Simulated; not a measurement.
Se:

```
Se
1.0
     2.78952    0.04509   -0.00335
     0.04509    2.79977    0.00512
    -0.00335    0.00512    2.84344
Se
1
Direct
  0.04528 0.00088 0.99280
```

The cell isn't the ideal one: cell strained at random at fixed volume.

Base run:

- Program: an electronic-structure code
- Functional: BLYP
- Dispersion: D3(BJ)
- Potentials or basis: all-electron LAPW, scalar-relativistic
- Cutoff: 206 eV
- Density cutoff: 824 eV
- Basis error allowed: 0.001 eV/atom
- k mesh: 9 × 9 × 9
- Occupations: tetrahedron
- Spin: no spin polarisation

Its results: band gap on the k mesh none (metal or under the smearing width); pressure 0.6 GPa.

**Question.** The run is repeated on the same cell with these changes: functional from BLYP to r2SCAN; occupations from tetrahedron to fermi-dirac, width 0.1 eV. What comes out?

**Answer.** Band gap on the k mesh none (metal or under the smearing width); pressure -0.5 GPa.

Caveats: pairwise dispersion overbinds metals, which lowers pressure and volume.

Not every run made on this cell is shown here.

Wall time of the runs: BLYP+D3(BJ) single point, 37 s; r2SCAN+D3(BJ) single point, 49 s. They ran on one thread of Intel Xeon at 2.5 GHz (Skylake/Cascade Lake). Each time covers all that its run computed. The hosts were shared, and the program was a development build.
